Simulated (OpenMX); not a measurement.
## Bi2Se3 (Paraguanajuatite): equation of state with PBE

Bi2Se3 (Paraguanajuatite):

```xyz
5
Lattice="2.0715 1.1960 9.5453 -2.0715 1.1960 9.5453 0.0000 -2.3920 9.5453" Properties=species:S:1:pos:R:3 pbc="T T T"
Bi    0.0000    0.0000   17.1587
Bi    0.0000    0.0000   11.4773
Se    0.0000    0.0000   22.5738
Se    0.0000    0.0000    6.0622
Se    0.0000    0.0000    0.0000
```

| Item | Value |
| --- | --- |
| Program | OpenMX 3.8.5 |
| Task | equation of state |
| Functional | PBE |
| Potentials or basis | OpenMX 2013 PBE set, Bi8.0-s3p2d2, Se7.0-s3p2d1, fixed grid of 48 × 48 × 48 points |
| k mesh | 9 × 9 × 9 |
| Occupations | fermi-dirac, width 0.05 eV |
| Spin | no spin polarisation |
| Mixing scheme | rmm-diisk |
| SCF threshold | 1e-08 Ha |
| Solver | band |
| Grid points, held for all volumes | 48 × 48 × 48 |

The equilibrium volume is 31.05 Å³/atom (rough: see the caveat) and the bulk modulus at fixed shape and positions is 50 GPa (rough).

Energy against volume, from the lowest point:
```
volume (Å³/atom)  energy (meV/atom)
          26.675             121.93
          27.243              87.57
          27.810              59.56
          28.378              37.34
          28.946              20.34
          29.513               8.04
          30.081               0.00
```

Caveat: the basis has few d functions beyond the semicore shells, which can make volumes several per cent too large; the minimum lies near or beyond the end of the volumes run; volumes in these bases differ from converged ones by about 1 %, for some elements by several; the cell was scaled at fixed shape and fractional positions, which overstates the stiffness of a crystal with free parameters, most of all of layers and chains; the basis of atomic orbitals isn't converged, which shifts pressures, moduli and gaps.
